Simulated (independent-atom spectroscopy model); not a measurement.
Photoelectron survey of RbAlH₈N₄

Material: RbAlH₈N₄, density 2.12 g/cm³ (from a DFT-relaxed cell). Simulated without chemical shifts from Dirac-Slater cross sections, dipole angular factors and TPP-2M paths; analyser transmission is flat. The TPP-2M gap parameter is set to 0, which shortens the paths if the solid is an insulator. Listed are full shells bound by more than 14 eV, with kinetic energy above 150 eV and area above 1 % of the strongest (a doublet is listed only if both partners pass the cuts on binding and kinetic energy, and then whole if its stronger partner passes 1 %); Auger lines and the 2s levels of N, O and F are left out, and shallow levels are bands in real solids.

Conditions: photon energy 1486.7 eV, 54.7° between source and analyser.

```
binding energy (eV)  assignment  relative intensity
               15.3    Rb 4p3/2                 7.2
               16.3    Rb 4p1/2                 3.8
               30.5       Rb 4s                 4.4
               72.6       Al 2p                 9.1
              112.0    Rb 3d5/2                41.7
              113.0    Rb 3d3/2                28.6
              117.8       Al 2s                12.6
              239.1    Rb 3p3/2                62.5
              248.7    Rb 3p1/2                32.1
              326.7       Rb 3s                26.3
              401.6        N 1s               100.0
```

**Question.** How do the shares of the listed intensity compare with the atomic fractions?

**Answer.** Rb: 62.9 % of the intensity, 7.1 % of the atoms; N: 30.4 % of the intensity, 28.6 % of the atoms; Al: 6.6 % of the intensity, 7.1 % of the atoms. Subshell cross sections and mean free paths differ from peak to peak. No peak is listed for H (not excited, outside the range or under the cut).
